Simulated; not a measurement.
## ZrGeSe: relaxation of cell and atoms with r2SCAN+U

The system is ZrGeSe.

```
Zr Se Ge
1.0
     3.69000    0.00000    0.00000
     0.00000    3.69000    0.00000
     0.00000    0.00000    8.24000
Zr Se Ge
2 2 2
Direct
  0.50000 0.00000 0.73200
  0.00000 0.50000 0.26800
  0.50000 0.00000 0.38200
  0.00000 0.50000 0.61800
  0.50000 0.50000 0.00000
  0.00000 0.00000 0.00000
```

| Property | Result |
| --- | --- |
| Program | unnamed code |
| Task | relaxation of cell and atoms |
| Functional | r2SCAN |
| Potentials or basis | built-in PAW |
| Cutoff | 500 eV (not typed: the program's choice for these potentials) |
| k mesh | 7 × 7 × 4 |
| Occupations | fermi-dirac, width 0.05 eV |
| Spin | no spin polarisation |
| Hubbard terms | Zr d U = 4 eV |
| Hubbard projectors | ortho-atomic (the default) |
| Double counting | fll (the default) |

```json
{
  "Relaxed volume": "19.94 Å³/atom",
  "Relaxed cell": "a = 3.770 Å, b = 3.770 Å, c = 8.418 Å, α = 90.00°, β = 90.00°, γ = 90.00°",
  "Space group after relaxing (to 0.05 Å)": "P4/nmm (No. 129)",
  "Energy gained by relaxing": "34.7 meV/atom",
  "Ionic steps": "6",
  "Pressure after relaxing": "0.0 GPa",
  "Largest force after relaxing": "0.005 eV/Å",
  "Band gap on the k mesh": "0.13 eV, indirect (least direct gap 0.32 eV)"
}
```

Forces on the atoms (eV/Å):
```
Zr   0.000  0.000 -0.005
Zr   0.000  0.000  0.005
Se   0.000  0.000  0.004
Se   0.000  0.000 -0.004
Ge   0.000  0.000  0.000
Ge   0.000  0.000  0.000
```

Step by step:
| step | energy change (eV) | largest force (eV/Å) | volume (Å³) |
| --- | --- | --- | --- |
| 1 | 0.0000 | 0.7811 | 112.20 |
| 2 | -0.1987 | 0.2266 | 118.93 |
| 3 | -0.2051 | 0.0249 | 119.59 |
| 4 | -0.2052 | 0.0366 | 119.65 |
| 5 | -0.2054 | 0.0044 | 119.65 |
| 6 | -0.2081 | 0.0046 | 119.65 |

Final structure:
```cif
data_structure
_symmetry_space_group_name_H-M 'P 1'
_symmetry_Int_Tables_number 1
_cell_length_a 3.7701
_cell_length_b 3.7701
_cell_length_c 8.4177
_cell_angle_alpha 90.000
_cell_angle_beta 90.000
_cell_angle_gamma 90.000
_cell_volume 119.65
loop_
_atom_site_label
_atom_site_type_symbol
_atom_site_fract_x
_atom_site_fract_y
_atom_site_fract_z
_atom_site_occupancy
Zr1 Zr 0.50000 0.00000 0.74068 1
Zr2 Zr 0.00000 0.50000 0.25932 1
Se1 Se 0.50000 0.00000 0.37746 1
Se2 Se 0.00000 0.50000 0.62254 1
Ge1 Ge 0.50000 0.50000 0.00000 1
Ge2 Ge 0.00000 0.00000 0.00000 1
```

Levels at points of the mesh, in eV from the valence-band top:
```tsv
k point	band 38	band 39	band 40	band 41	band 42	band 43	band 44	band 45	band 46	band 47
(0.00, 0.00, 0.00)	-2.90	-2.14	-2.14	-1.83	-1.06	0.15	0.82	1.18	1.18	1.56
(0.00, 0.00, -0.50)	-2.98	-2.98	-2.10	-2.10	-1.96	0.48	1.32	1.38	1.38	1.59
```

Eigenvalues of the final occupation matrices:
| site | spin | trace | eigenvalues |
| --- | --- | --- | --- |
| site 1 | 1 | 1.36 | 0.20 0.23 0.25 0.34 0.34 |
| site 2 | 1 | 1.36 | 0.20 0.23 0.25 0.34 0.34 |

Run time: 2.3 min on 2 threads of Arm Neoverse V1, on a shared host, peak memory 0.94 GiB.

Caveat: odd divisions of the mesh miss points on the zone boundary, where band edges often lie, so the gap on the mesh can be too wide; the plane-wave basis is chosen anew once the cell has moved, so the energies of steps on either side of that aren't comparable; the PAW data sets come from PBE, with cores solved anew for the run's functional, which leaves a small shift of forces and pressure. A k mesh can miss the band edges.
